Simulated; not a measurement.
**SnS2: further runs on the relaxed cell**

One table from this session's results is given with a row withheld; the runs are named, their logs left out.

Computed with an electronic-structure code (DFT PBE+D3(BJ), scalar-relativistic, plane waves, PAW, unless a step's input says otherwise).

2 further runs of the same task are left out: 2 set aside as unsound or not needed.

### The structure to begin with

It takes space group P6_3mc (No. 186, hexagonal). The conventional cell has a = 3.669 Å, b = 3.669 Å, c = 11.653 Å, α = 90.00°, β = 90.00°, γ = 120.00°. Sn (site symmetry 3m) is surrounded by 6 S at 2.58 Å. S (site symmetry 3m) is surrounded by 3 Sn at 2.58 Å.

Structure file:

```cif
data_structure
_symmetry_space_group_name_H-M 'P6_3mc'
_symmetry_Int_Tables_number 186
_cell_length_a 3.6685
_cell_length_b 3.6685
_cell_length_c 11.6527
_cell_angle_alpha 90.000
_cell_angle_beta 90.000
_cell_angle_gamma 120.000
_cell_volume 135.81
loop_
_atom_site_label
_atom_site_type_symbol
_atom_site_symmetry_multiplicity
_atom_site_Wyckoff_symbol
_atom_site_fract_x
_atom_site_fract_y
_atom_site_fract_z
_atom_site_occupancy
Sn1 Sn 2 b 0.33333 0.66667 0.62508 1
S1 S 2 b 0.66667 0.33333 0.75188 1
S2 S 2 a 0.00000 0.00000 0.99804 1
```

It goes back to an entry of the Materials Project, which need not be the stable form.

This cell was relaxed beforehand with the same method: volume 22.64 Å³/atom, gap on the mesh 1.08 eV.

The first run:

The input, input.yaml:

```yaml
crystal:
  lattice:
    - [3.668505713, 0.0, 0.0]
    - [-1.8342528565, 3.1770191414, 0.0]
    - [0.0, 0.0, 11.6526800553]
  atoms:
    - { symbol: Sn, position: [0.3333333333, 0.6666666667, 0.6250803645] }
    - { symbol: Sn, position: [0.6666666667, 0.3333333333, 0.1250803645] }
    - { symbol: S, position: [0.6666666667, 0.3333333333, 0.7518804122] }
    - { symbol: S, position: [0.3333333333, 0.6666666667, 0.2518804122] }
    - { symbol: S, position: [0.0, 0.0, -0.0019587767] }
    - { symbol: S, position: [0.0, 0.0, 0.4980412233] }
basis:
  ecutwfc: 420
kpoints:
  mp_grid: { grid: [12, 12, 4] }
  band_path:
    path:
      - [[0.0, 0.0, 0.0], [0.5, 0.0, 0.0], [0.33333333, 0.33333333, 0.0], [0.0, 0.0, 0.0], [0.0, 0.0, 0.5], [0.5, 0.0, 0.5], [0.33333333, 0.33333333, 0.5], [0.0, 0.0, 0.5]]
      - [[0.5, 0.0, 0.5], [0.5, 0.0, 0.0]]
      - [[0.33333333, 0.33333333, 0.5], [0.33333333, 0.33333333, 0.0]]
    npoints: 14
hamiltonian:
  xc: pbe
  dispersion: d3bj
scf:
  occupations: { method: gaussian, width: 0.02 }
  n_extra_bands: 15
output:
  forces: true
  stress: true
  eigenvalues: true
  populations: true
  dos: { projected: true, de: 0.02, nscf_kmesh: { grid: [18, 18, 6] } }
  bader: true
  write_density: true
  write_potential: true
  elf: true
  volumetric_format: npy
```

On the command line:

```console
$ dft run input.yaml --threads 1 --pin off --max-ram 2560MiB --backend cpu --events-out ev --progress --plain --runs-dir out
```

Steps of the session up to this table: Static run: bands, density of states and charges; The same geometry with r2SCAN; Band edges anywhere in the zone (r2SCAN); Eigenvalues a small step from each edge (r2SCAN); Level of theory: PBE+D3(BJ) with spin-orbit coupling; Level of theory: PBEsol.

One table of the session follows, with a row left open; its other results are not shown here.

| level | gap (eV) |
| --- | --- |
| PBE+D3(BJ) | 1.07 |
| r2SCAN | 1.37 |
| PBE+D3(BJ) with spin-orbit coupling | 1.07 |
| PBEsol | ? |

Q: Estimate the row for PBEsol from the others.

As computed: gap (eV): 0.98. In the column «gap (eV)» it is the lowest.

All at the geometry relaxed with the first.

Time and hardware: 6 of the runs behind this (inputs of 6 atoms) needed 93 s to 8.8 min of wall time each (median 4.8 min), on one thread of Intel Xeon at 2.5 GHz (Skylake/Cascade Lake) or Intel Xeon at 2.7 GHz. Of these: PBE+D3(BJ) single point, 4 min; PBEsol single point, 5.6 min; r2SCAN single point, 7.6 min; PBE+D3(BJ) single point with spin-orbit coupling, 8.8 min. This isn't a like-for-like benchmark. The hosts were shared, so the times are rough. The program was a development build.
